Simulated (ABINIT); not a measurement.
Runs of ABINIT 10.8.3 (patched build) on Mo2C. The structure is trigonal, space group P-3m1 (No. 164). Conventional cell: a = 3.056 Å, b = 3.056 Å, c = 4.639 Å, α = 90.00°, β = 90.00°, γ = 120.00°. Mo (site symmetry 3m) is surrounded by 3 C at 2.11 Å. Around C (site symmetry -3m) lie 6 Mo at 2.11 Å. The cell comes from a database or a generator and needn't be the stable form of this composition.

```csv
task,level,potentials or basis,cell,k mesh,cutoff (eV),cutoff smearing ecutsm (Ha),stop of the response cycle (tolvrs),q points,q points (reduced),cell freedom (optcell),gap on the mesh (eV),pressure (GPa),largest force (eV/Å)
phonons at a zone-boundary q,PBEsol,PseudoDojo NC SR PBEsol v0.4.1 standard,cell relaxed at zero pressure by an earlier run,"8 × 8 × 4, shifted",1116,0.5,1e-08,"["A", "L"]","[[0.0, 0.0, 0.5], [0.5, 0.0, 0.5]]",-,-,0.0,(b)
single point,LDA,PseudoDojo NC SR LDA v0.4.1 standard,as given,8 × 8 × 4,952,-,-,-,-,-,none,-11.1,0.31
relaxation of cell and atoms,PBEsol,PseudoDojo NC SR PBEsol v0.4.1 standard,relaxed,8 × 8 × 4,1116,0.5,-,-,-,2,none,0.0,-
single point,PBEsol,PseudoDojo NC SR PBEsol v0.4.1 standard,cell relaxed,8 × 8 × 4,1116,-,-,-,-,-,none,-0.1,-
single point,PBEsol,PseudoDojo NC SR PBEsol v0.4.1 standard,as given,8 × 8 × 4,1007,-,-,-,-,-,none,(a),0.21
```

Alike in all rows: no spin polarisation; smearing fermi-dirac 0.05 eV.

Q: Fill in the values left out.

A: (a) -5.7; (b) 0.06.

Caveats: the mesh is coarse for a metal's response (some runs).

A k mesh can miss the band edges, and the runs leave out spin-orbit coupling on Mo.

A gap of «none» marks a metal or a gap under the smearing width.

Run times: 5 timed runs behind this took 24 s to 21 min of wall time each (median 64 s), on 1 to 4 threads or MPI ranks of various Arm Neoverse and Intel Xeon processors. Of these: LDA single point, 38 s on one thread; PBEsol single point (2 runs), 24 to 64 s each on 1 to 4 threads or MPI ranks; PBEsol cell relaxation, 2.5 min on 4 MPI ranks. Launch command of the longest: `mpirun --bind-to none -np 4 abinit run.abi > log 2>&1`. This isn't a like-for-like benchmark. The hosts were shared with other jobs, which can slow a run.
